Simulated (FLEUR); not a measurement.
# HgS (Fm-3m) in FLEUR: notebook

Runs on HgS. Level: PBE. Tasks: equation of state.

All numbers are computed with FLEUR MaX-R8.1 (later development tree); they aren't measurements. Logs are shortened: lines on timing, memory, paths and dates and some standing lists are left out, and cuts for length are marked.

**1. The crystal as given**

It takes space group Fm-3m (No. 225, cubic). The conventional cell has a = 5.582 Å, b = 5.582 Å, c = 5.582 Å, α = 90.00°, β = 90.00°, γ = 90.00°. Around Hg (site symmetry m-3m) lie 6 S at 2.79 Å. S (site symmetry m-3m) has 6 Hg at 2.79 Å as nearest neighbours.

Measurements of this composition are mostly on another form, of space group No. 152.

**2. Equation of state, PBE, 20.43 Å³/atom (volume scaled by 0.94)**

File inp.xml:

```xml
<?xml version="1.0" encoding="UTF-8" standalone="no"?>
<fleurInput fleurInputVersion="0.39">
   <comment>
      HgS                                                                                                 
   </comment>
   <calculationSetup>
      <cutoffs Kmax="4.41" Gmax="13.7" GmaxXC="13.7" numbands="0"/>
      <scfLoop itmax="60" minDistance="0.00001" maxIterBroyd="15" imix="Anderson" alpha="0.05" precondParam="0.0" spinf="2.0" sdNocoIR="T"/>
      <coreElectrons ctail="T" frcor="F" kcrel="0" coretail_lmax="0"/>
      <xcFunctional name="pbe" relativisticCorrections="F"/>
      <magnetism jspins="1"/>
      <soc l_soc="F" theta="0.0" phi="0.0" spav="F"/>
      <expertModes spex="0" secvar="F"/>
      <geometryOptimization l_f="F" forcealpha="1.0" forcemix="BFGS" epsdisp="0.0005" epsforce="0.0002"/>
      <ldaU l_linMix="F" mixParam="0.05" spinf="1.0"/>
   </calculationSetup>
   <cell>
      <bzIntegration valenceElectrons="26.0" mode="hist" fermiSmearingEnergy="0.00183747">
         <kPointListSelection listName="default-1"/>
         <!-- k-points included here -->
         <xi:include xmlns:xi="http://www.w3.org/2001/XInclude" href="kpts.xml"> </xi:include>
      </bzIntegration>
      <!-- symmetry operations included here -->
      <xi:include xmlns:xi="http://www.w3.org/2001/XInclude" href="sym.xml"> </xi:include>
      <bulkLattice scale="0.9795861087">
         <bravaisMatrix>
            <row-1>    0.0000000000000000     5.2737815281193186     5.2737815281193186</row-1>
            <row-2>    5.2737815281193186     0.0000000000000000     5.2737815281193186</row-2>
            <row-3>    5.2737815281193186     5.2737815281193186     0.0000000000000000</row-3>
         </bravaisMatrix>
      </bulkLattice>
   </cell>
   <atomSpecies>
      <species name="Mercury (Hg)" element="Hg" atomicNumber="80">
         <mtSphere radius="2.52" gridPoints="859" logIncrement="0.016"/>
         <atomicCutoffs lmax="10" lnonsphr="8"/>
         <electronConfig flipSpins="F">
            <coreConfig>(1s1/2) (2s1/2) (2p1/2) (2p3/2) (3s1/2) (3p1/2) (3p3/2) (4s1/2) (3d3/2) (3d5/2) (4p1/2) (4p3/2) (4d3/2) (4d5/2) (4f5/2) (4f7/2)</coreConfig>
            <valenceConfig>(5s1/2) (5p1/2) (5p3/2) (6s1/2) (5d3/2) (5d5/2)</valenceConfig>
         </electronConfig>
         <energyParameters s="6" p="6" d="5" f="5"/>
         <lo type="SCLO" l="0" n="5" eDeriv="0"/>
         <lo type="SCLO" l="1" n="5" eDeriv="0"/>
         <lo type="SCLO" l="1" n="5" eDeriv="1"/>
         <lo type="SCLO" l="2" n="5" eDeriv="2"/>
         <lo type="SCLO" l="3" n="5" eDeriv="2"/>
      </species>
      <species name="Sulfur (S)" element="S" atomicNumber="16">
         <mtSphere radius="2.22" gridPoints="757" logIncrement="0.015"/>
         <atomicCutoffs lmax="9" lnonsphr="7"/>
         <electronConfig flipSpins="F">
            <coreConfig>(1s1/2) (2s1/2) (2p1/2) (2p3/2)</coreConfig>
            <valenceConfig>(3s1/2) (3p1/2) (3p3/2)</valenceConfig>
            <stateOccupation state="(3p1/2)" spinUp="0.666667" spinDown="0.666667"/>
            <stateOccupation state="(3p3/2)" spinUp="1.333333" spinDown="1.333333"/>
         </electronConfig>
         <energyParameters s="3" p="3" d="3" f="4"/>
         <lo type="SCLO" l="0" n="3" eDeriv="2"/>
         <lo type="SCLO" l="1" n="3" eDeriv="2"/>
         <lo type="SCLO" l="2" n="3" eDeriv="2"/>
         <lo type="SCLO" l="3" n="4" eDeriv="2"/>
      </species>
   </atomSpecies>
   <atomGroups>
      <atomGroup species="Mercury (Hg)">
         <relPos label="                   1">.0000000000 .0000000000 .0000000000</relPos>
         <force calculate="T" relaxXYZ="TTT"/>
      </atomGroup>
      <atomGroup species="Sulfur (S)">
         <relPos label="                   2">1.000/2.000 1.000/2.000 1.000/2.000</relPos>
         <force calculate="T" relaxXYZ="TTT"/>
      </atomGroup>
   </atomGroups>
   <output dos="F" band="F" slice="F">
      <checks vchk="F" cdinf="F"/>
      <bandDOS minEnergy="-.5*Htr" maxEnergy="0.5*Htr" sigma="0.015" storeEVData="T"/>
      <vacuumDOS vacdos="F" integ="F" star="F" nstars="0" locx1="0.0" locy1="0.0" locx2="0.0" locy2="0.0" nstm="0" tworkf="0.0"/>
      <unfoldingBand unfoldBand="F" supercellX="1" supercellY="1" supercellZ="1"/>
      <plotting iplot="0" polar="F">
         <plot TwoD="T" vec1="  1.0  0.0  0.0" vec2="  0.0  1.0  0.0" vec3="  0.0  0.0  1.0" zero="  0.0  0.0  0.0" file="plot"/>
      </plotting>
      <chargeDensitySlicing numkpt="0" minEigenval="0.0" maxEigenval="0.0" nnne="0" pallst="F"/>
      <specialOutput eonly="F"/>
      <moessbauerParams electricFieldGradient="T" isomerShift="T" coreHyperfine="T" valenceHyperfine="T"/>
      <magneticCircularDichroism mcd="F" energyLo="-10.0" energyUp="0.0"/>
   </output>
  <!-- We include the file relax.xml here to enable relaxations (see documentation) -->
  <xi:include xmlns:xi="http://www.w3.org/2001/XInclude" href="relax.xml"> <xi:fallback/> </xi:include>
</fleurInput>
```

Potentials or basis: all-electron, FLAPW.

Launch:

```bash
inpgen -f crystal.txt -profile fastHighL
# inp.xml edited to the form shown
fleur_MPI
```

The log of the run:

```text
Welcome to FLEUR        (www.flapw.de)
      MaX-Release 8.1          (www.max-centre.eu)

 ========== k-point set info ==========
 Selected k-point list: default-1
 k-point list type: mesh
 8 x 8 x 8
 Number of k points: 29

 ------------Calculation Setup---------------------------
 Number of MPI-tasks      :            1
 Number of PE/node        :            1
 Number of OMP-threads    :            1
 Most efficient MPI parallelization for:
           1          29
 Additional eigenvalue parallelization possible
 Number of basis functions:          485
 Approximate size of matrices (H+S) per k-point:         0.004 GB
 --------------------------------------------------------
 Iteration:     1   Distance:      12.28217353 me/bohr^3
 Iteration:     2   Distance:      11.13815518 me/bohr^3
 Iteration:     3   Distance:       5.73381366 me/bohr^3
 Iteration:     4   Distance:       2.99961884 me/bohr^3
 Iteration:     5   Distance:       1.34327490 me/bohr^3
 Iteration:     6   Distance:       0.53563487 me/bohr^3
 Iteration:     7   Distance:       0.27708648 me/bohr^3
 Iteration:     8   Distance:       0.03733203 me/bohr^3
 Iteration:     9   Distance:       0.02579995 me/bohr^3
 Iteration:    10   Distance:       0.00229039 me/bohr^3
 Iteration:    11   Distance:       0.00085056 me/bohr^3
 Iteration:    12   Distance:       0.00075175 me/bohr^3
 Iteration:    13   Distance:       0.00008653 me/bohr^3
 Iteration:    14   Distance:       0.00007929 me/bohr^3
 Iteration:    15   Distance:       0.00003068 me/bohr^3
 Iteration:    16   Distance:       0.00002650 me/bohr^3
 Iteration:    17   Distance:       0.00001132 me/bohr^3
 Iteration:    18   Distance:       0.00000412 me/bohr^3

 ********************************************************************
 Run finished successfully
 Stop message:
   all done
 ********************************************************************
```

Wall time 44 s (1 thread of Arm Neoverse V1, shared host); peak memory 0.07 GiB.

Results:

```
Free energy                                           : -545888.5110 eV
Band gap on the k mesh                                : none (metal or under the smearing width)
Valence electrons inside the program's atomic spheres : Hg 18.21; S 4.51 (radii Hg 2.52, S 2.22 bohr)
```

**3. Equation of state, PBE, 20.87 Å³/atom (volume scaled by 0.96)**

inp.xml: that of step 2 with these lines changed.

```diff
@@ -24,3 +24,3 @@
       <xi:include xmlns:xi="http://www.w3.org/2001/XInclude" href="sym.xml"> </xi:include>
-      <bulkLattice scale="0.9795861087">
+      <bulkLattice scale="0.9864848297">
          <bravaisMatrix>
```

Potentials or basis: all-electron, FLAPW.

Launch:

```bash
inpgen -f crystal.txt -profile fastHighL
# inp.xml edited to the form shown
fleur_MPI
```

It took 41 s on 1 thread of Arm Neoverse V1, shared host; peak memory 0.07 GiB.

The run converged. Its results:

- Free energy: -545888.5282 eV
- Band gap on the k mesh: none (metal or under the smearing width)
- Valence electrons inside the program's atomic spheres: Hg 18.20; S 4.49 (radii Hg 2.52, S 2.22 bohr)

**4. Equation of state, PBE, 21.30 Å³/atom (volume scaled by 0.98)**

inp.xml: that of step 3 with these lines changed.

```diff
@@ -24,3 +24,3 @@
       <xi:include xmlns:xi="http://www.w3.org/2001/XInclude" href="sym.xml"> </xi:include>
-      <bulkLattice scale="0.9864848297">
+      <bulkLattice scale="0.9932883884">
          <bravaisMatrix>
```

Launch:

```bash
inpgen -f crystal.txt -profile fastHighL
# inp.xml edited to the form shown
fleur_MPI
```

Run time: 47 s. Hardware: 1 thread of Arm Neoverse V1, shared host; peak memory 0.07 GiB.

Results (log left out):

| Quantity | Value |
| --- | --- |
| Free energy | -545888.5364 eV |
| Band gap on the k mesh | none (metal or under the smearing width) |
| Valence electrons inside the program's atomic spheres | Hg 18.18; S 4.47 (radii Hg 2.52, S 2.22 bohr) |

**5. Equation of state, PBE, 21.74 Å³/atom**

inp.xml: that of step 4 with these lines changed.

```diff
@@ -24,3 +24,3 @@
       <xi:include xmlns:xi="http://www.w3.org/2001/XInclude" href="sym.xml"> </xi:include>
-      <bulkLattice scale="0.9932883884">
+      <bulkLattice scale="1.0000000000">
          <bravaisMatrix>
```

Launch:

```bash
inpgen -f crystal.txt -profile fastHighL
# inp.xml edited to the form shown
fleur_MPI
```

It took 49 s on 1 thread of Arm Neoverse V1, shared host; peak memory 0.07 GiB.

The run converged. Its results:

```
Free energy                                           : -545888.5369 eV
Band gap on the k mesh                                : none (metal or under the smearing width)
Valence electrons inside the program's atomic spheres : Hg 18.17; S 4.46 (radii Hg 2.52, S 2.22 bohr)
```

**6. Equation of state, PBE, 22.17 Å³/atom (volume scaled by 1.02)**

inp.xml: that of step 5 with these lines changed.

```diff
@@ -24,3 +24,3 @@
       <xi:include xmlns:xi="http://www.w3.org/2001/XInclude" href="sym.xml"> </xi:include>
-      <bulkLattice scale="1.0000000000">
+      <bulkLattice scale="1.0066227096">
          <bravaisMatrix>
```

Potentials or basis: all-electron, FLAPW.

Launch:

```bash
inpgen -f crystal.txt -profile fastHighL
# inp.xml edited to the form shown
fleur_MPI
```

It took 50 s on 1 thread of Arm Neoverse V1, shared host; peak memory 0.07 GiB.

It converged, with:

| Item | Value |
| --- | --- |
| Free energy | -545888.5303 eV |
| Band gap on the k mesh | none (metal or under the smearing width) |
| Valence electrons inside the program's atomic spheres | Hg 18.15; S 4.45 (radii Hg 2.52, S 2.22 bohr) |

**7. Equation of state, PBE, 22.60 Å³/atom (volume scaled by 1.04)**

inp.xml: that of step 6 with these lines changed.

```diff
@@ -24,3 +24,3 @@
       <xi:include xmlns:xi="http://www.w3.org/2001/XInclude" href="sym.xml"> </xi:include>
-      <bulkLattice scale="1.0066227096">
+      <bulkLattice scale="1.0131594038">
          <bravaisMatrix>
```

Launch:

```bash
inpgen -f crystal.txt -profile fastHighL
# inp.xml edited to the form shown
fleur_MPI
```

It took 52 s on 1 thread of Arm Neoverse V1, shared host; peak memory 0.07 GiB.

The run converged. Its results:

```
Free energy                                           : -545888.5177 eV
Band gap on the k mesh                                : none (metal or under the smearing width)
Valence electrons inside the program's atomic spheres : Hg 18.14; S 4.43 (radii Hg 2.52, S 2.22 bohr)
```

**8. Equation of state, PBE, 23.04 Å³/atom (volume scaled by 1.06)**

inp.xml: that of step 7 with these lines changed.

```diff
@@ -24,3 +24,3 @@
       <xi:include xmlns:xi="http://www.w3.org/2001/XInclude" href="sym.xml"> </xi:include>
-      <bulkLattice scale="1.0131594038">
+      <bulkLattice scale="1.0196128224">
          <bravaisMatrix>
```

Launch:

```bash
inpgen -f crystal.txt -profile fastHighL
# inp.xml edited to the form shown
fleur_MPI
```

Run time: 53 s. Hardware: 1 thread of Arm Neoverse V1, shared host; peak memory 0.07 GiB.

It converged, with:

* Free energy: -545888.4997 eV
* Band gap on the k mesh: none (metal or under the smearing width)
* Valence electrons inside the program's atomic spheres: Hg 18.13; S 4.42 (radii Hg 2.52, S 2.22 bohr)

**9. Equation of state, PBE**

Potentials or basis: all-electron, FLAPW.

This step only gathers the single runs of the series.

What came out:

* Equilibrium volume: 21.54 Å³/atom
* Bulk modulus: 67 GPa
* Pressure derivative of the bulk modulus: 5.2

Energy against volume, from the lowest point:
```csv
volume (Å³/atom),energy (meV/atom)
20.431,12.96
20.866,4.36
21.301,0.22
21.736,0.00
22.170,3.28
22.605,9.59
23.040,18.62
```
